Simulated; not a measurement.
CuO:

```
Cu O
1.0
     4.16094    0.00000    0.00000
     0.00000    4.16094    0.00000
     0.00000    0.00000    3.88764
Cu O
3 3
Direct
  0.50000 0.00000 0.50000
  0.00000 0.50000 0.50000
  0.00000 0.00000 0.00000
  0.00000 0.00000 0.50000
  0.50000 0.00000 0.00000
  0.00000 0.50000 0.00000
```

Measurements of this composition are mostly on another form, of space group No. 15.

Base run:

| Property | Result |
| --- | --- |
| Program | unnamed code |
| Functional | r2SCAN |
| Potentials or basis | built-in PAW |
| Cutoff | 500 eV |
| Density cutoff | 2000 eV |
| k mesh | 7 × 7 × 7 |
| Occupations | fermi-dirac, width 0.05 eV |
| Spin | no spin polarisation |

Its results: band gap on the k mesh none (metal or under the smearing width); pressure -4.8 GPa.

The run is repeated on the same cell with these changes: functional from r2SCAN to BLYP; cutoff from 500 eV to 420 eV; density cutoff from 2000 eV to 1680 eV. What comes out?

Band gap on the k mesh none (metal or under the smearing width); pressure 7.5 GPa.

Caveats: an odd number of electrons without spin polarisation forces a metal; a magnetic or distorted state may lie lower; the run has no spin polarisation; semilocal functionals often make such compounds metallic where correlation or magnetic order opens a gap, which also shifts bond lengths; the PAW data sets come from PBE, with cores solved anew for the run's functional, which leaves a small shift of forces and pressure; the potentials were made for another functional, which shifts forces and pressure (some runs).

Not every run made on this cell is shown here.

Run times: of two timed runs behind this (inputs of 6 atoms), the shorter needed 12 s of wall time and the longer 21 s, on 2 threads of Arm Neoverse V1 or Arm Neoverse V2. Of these: r2SCAN band structure, 21 s. Launch command: `dft run input.yaml --threads 2 --pin off --max-ram 5632MiB --backend cpu --events-out ev --progress --plain --runs-dir out`. The hosts were shared, so the times are rough. The program was a development build.
